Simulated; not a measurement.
The following input was run with an electronic-structure code.

```yaml
crystal:
  lattice:
    - [-3.2739937715, 3.2739937715, 3.2739937715]
    - [3.2739937715, -3.2739937715, 3.2739937715]
    - [3.2739937715, 3.2739937715, -3.2739937715]
  atoms:
    - { symbol: Ru, position: [0.0, 0.0, 0.0], spin: 1.06 }
    - { symbol: F, position: [0.0, 0.2485076048, 0.2485076048] }
    - { symbol: F, position: [0.0, 0.7514923952, 0.7514923952] }
    - { symbol: F, position: [0.2485076048, 0.0, 0.2485076048] }
    - { symbol: F, position: [0.7514923952, 0.0, 0.7514923952] }
    - { symbol: F, position: [0.2485076048, 0.2485076048, 0.0] }
    - { symbol: F, position: [0.7514923952, 0.7514923952, 0.0] }
basis:
  ecutwfc: 420
kpoints:
  mp_grid: { grid: [8, 8, 8] }
hamiltonian:
  xc: pbesol
scf:
  occupations: { method: gaussian, width: 0.1 }
output:
  forces: true
  stress: true
  eigenvalues: true
  populations: true
magnetization:
  spin_polarized: true
```

Command:
```bash
dft run input.yaml --threads 1 --pin off --max-ram 2560MiB --backend cpu --events-out ev --progress --plain --runs-dir out
```

These are results of DFT PBEsol, scalar-relativistic, plane waves, PAW, not measurements.

From the run's log, abridged (final results; tables in files aren't shown):

```
SCF 1 converged in 11 iterations: F = -10607.721841 eV  dr2 = 1.03e-9
SCF converged after 11 iterations
Magnetization: 2.0000 μB (30.0000 up, 28.0000 down)
Absolute magnetization: 2.0326 μB (∫|ρ↑−ρ↓|, with the PAW one-centre terms)
Spin contamination: 0.0035 ħ² per cell (⟨S²⟩ above its minimum at these occupations)
Per-site moments (μB) at R_I (Å): [(0.80002158, 0.67123018), (0.09620079, 0.67123018), (0.09620079, 0.67123018), (0.09620079, 0.67123018), (0.09620079, 0.67123018), (0.09620079, 0.67123018), (0.09620079, 0.67123018)]
Free energy (F): -10607.721841 eV
Harris-Foulkes:  -10607.721841 eV  (|F-HF|=9.13e-10)
Internal energy: -10607.653948 eV  (E = F + TS)
E sigma→0 (E₀):  -10607.687894 eV
Entropy (-TS):   -0.067893 eV (-9.699 meV/atom)
Fermi energy:    0.153819 eV
--- Per-component energies (eV) ---
  E_band       = -936.892607
  E_kinetic    = 1773.147156
  E_local      = -10167.912587  (includes V_loc(G=0)·N_el)
  E_nonlocal   = 794.140019
  E_hartree    = 4064.447865
  E_xc         = -660.673375
  E_vxc        = -846.198702  (∫ρ·V_xc dr)
  E_paw        = -4564.304917  (= ΣΔE_a)
  E_vpaw       = -618.977539  (= ΣTr[D̂ρ^β])
  E_aug_tail   = 0.011846  (compensation charges beyond the density's cutoff)
  E_ewald      = -1847.017907
  E_core_change = 0.507952  (= ΣΔE_core)
  E_smearing   = -0.067893  (= −TS)
--- Forces (eV/Å), atoms counted from 1 ---
  atom   1  Ru     0.00000000     0.00000000     0.00000000
  atom   2  F     11.85123831     0.00000000     0.00000000
  atom   3  F    -11.85123831     0.00000000     0.00000000
  atom   4  F      0.00000000    11.85123831     0.00000000
  atom   5  F      0.00000000   -11.85123831     0.00000000
  atom   6  F      0.00000000     0.00000000    11.85123831
  atom   7  F      0.00000000     0.00000000   -11.85123831
--- Stress (GPa, compression-positive) ---
       43.958149       0.000000       0.000000
        0.000000      43.958149       0.000000
        0.000000       0.000000      43.958149
  P = ⅓ Tr σ = 43.9581 GPa (439.581 kbar)
--- Band table (eV; the first three rows and the last of 58) ---
  k-point 0 ↑: bands = ["-76.8477", "-47.3754", "-47.3754", "-47.3754", "-25.1456", "-25.1456", "-24.9826", "-23.2703", "-23.2703", "-23.2703", "-9.4267", "-9.4267", "-9.4267", "-9.4037", "-9.4037", "-6.6790", "-5.5439", "-5.5439", "-5.5439", "-4.9045", "-4.9045", "-4.9045", "-4.4351", "-4.4351", "-4.4351", "-3.7375", "-3.7375", "-3.7375", "0.1273", "0.1273", "0.1273", "5.6841", "6.8635", "6.8635", "11.3664", "11.3664", "11.3664"]
  k-point 1 ↑: bands = ["-76.8477", "-47.3754", "-47.3754", "-47.3754", "-25.1455", "-25.1446", "-24.9804", "-23.2734", "-23.2721", "-23.2704", "-9.4291", "-9.4262", "-9.4215", "-9.4001", "-9.3890", "-6.6559", "-5.5582", "-5.5501", "-5.5480", "-4.8986", "-4.8933", "-4.8923", "-4.4758", "-4.4594", "-4.4384", "-3.7432", "-3.7410", "-3.7410", "0.1164", "0.1225", "0.1360", "5.8187", "6.8628", "6.9168", "10.6144", "10.8521", "11.3023"]
  k-point 2 ↑: bands = ["-76.8477", "-47.3754", "-47.3754", "-47.3754", "-25.1452", "-25.1421", "-24.9752", "-23.2809", "-23.2764", "-23.2707", "-9.4352", "-9.4265", "-9.4090", "-9.3902", "-9.3527", "-6.5963", "-5.5920", "-5.5659", "-5.5581", "-4.8831", "-4.8646", "-4.8621", "-4.5760", "-4.5167", "-4.4458", "-3.7572", "-3.7501", "-3.7494", "0.0898", "0.1103", "0.1574", "6.1954", "6.8752", "7.0512", "9.6612", "10.4546", "10.9314"]
  k-point 28 ↓: bands = ["-75.7788", "-46.3207", "-46.3207", "-46.3207", "-24.9421", "-24.9421", "-24.7736", "-23.0358", "-23.0358", "-23.0358", "-9.1576", "-9.1576", "-8.8335", "-8.8335", "-8.8335", "-6.4401", "-5.4219", "-5.4219", "-5.4219", "-4.5480", "-4.5480", "-4.5480", "-4.3431", "-4.3431", "-4.3431", "-3.4924", "-3.4924", "-3.4924", "1.0899", "1.0899", "1.0899", "6.8126", "6.8126", "9.0764", "9.0764", "9.0764", "9.8881"]
--- Löwdin populations: 7 sites ---
  site symbol q [e]    m [muB]
     0     Ru     13.8603     1.1115
     1      F      7.2992     0.1370
     2      F      7.2992     0.1370
     3      F      7.2992     0.1370
     4      F      7.2992     0.1370
     5      F      7.2992     0.1370
     6      F      7.2992     0.1370
  spilling = 0.005944 (of n_electrons = 58.000000)
```

The calculation finished and met its thresholds.

The cell holds molecules, and where no dispersion correction was added their binding is poorly described.

Cost: the PBEsol single point behind this (7 atoms in its input) took 17 s of wall time on one thread (processor not recorded). The program was a development build.
